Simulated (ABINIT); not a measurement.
The system is MgAu.

```
CELL_PARAMETERS angstrom
3.25900 0.00000 0.00000
0.00000 3.25900 0.00000
0.00000 0.00000 3.25900
ATOMIC_POSITIONS crystal
Au 0.00000 0.00000 0.00000
Mg 0.50000 0.50000 0.50000
```

Base run:

```yaml
Program: ABINIT 10.8.3 (patched build)
Functional: PBEsol
Potentials_or_basis: PseudoDojo NC SR PBEsol v0.4.1 standard
Cutoff: 1034 eV
k_mesh: 12 × 12 × 12, shifted
Occupations: methfessel-paxton, width 0.2 eV
Spin: no spin polarisation
```

Its results: pressure -0.7 GPa.

**Question.** The run is repeated on the same cell with these changes: k mesh from 12 × 12 × 12, shifted to 6 × 6 × 6; occupations from methfessel-paxton, width 0.2 eV to fermi-dirac, width 0.05 eV. What comes out?

**Answer.** Pressure -0.2 GPa.

Not every run made on this cell is shown here.

Time and hardware: of two timed runs behind this (inputs of 2 atoms), the shorter took 63 s of wall time and the longer 11 min, on one thread of Intel Xeon at 2.5 GHz (Skylake/Cascade Lake). The hosts were shared with other jobs.
